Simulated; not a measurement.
## Ge₂Pt₃ (Cmcm): electronic heat capacity and spin susceptibility from the density of states

Method: DFT r2SCAN, scalar-relativistic, plane waves, PAW.

Settings: cutoff 500 eV, Γ-centred mesh 10×6×6 on the computed 10-atom cell, Gaussian smearing of 0.10 eV; no spin polarisation.

Relaxed cell: Cmcm, a = 3.487 Å, b = 12.213 Å, c = 7.603 Å, α = 90.00°, β = 90.00°, γ = 90.00°, 10 atoms in the primitive cell. Whether it is the stable form of this composition wasn't checked.

The density of states at the Fermi level is 3.771 states/eV in the cell of 10 atoms (2 formula units; both spins, tetrahedra on a 15×9×9 mesh).

**Question.** What Sommerfeld coefficient and Pauli susceptibility does this give?

**Answer.** Per formula unit N(E_F) = 1.886 states/eV. γ = (π²/3) k_B² N(E_F) N_A = 2.357 mJ/(mol K²) per state/eV, so γ = 4.4 mJ/(mol K²), a mole of formula units. χ_P = μ_B² N(E_F) N_A = 3.23×10⁻⁵ emu/mol per state/eV gives 6.1×10⁻⁵ emu/mol. This is the bare band result: a measured γ of the same phase is as a rule larger by a factor 1 + λ from phonons and spin fluctuations, the spin part of χ is larger by the Stoner factor, and a measured χ also holds orbital and core terms. N(E_F) at one energy is sensitive to the mesh where the density of states has sharp peaks.

Spin-orbit coupling is left out, which matters for the bands of heavy elements.

Cost: 1 run of about 21 core-minutes, on Arm Neoverse V1 (shared hosts).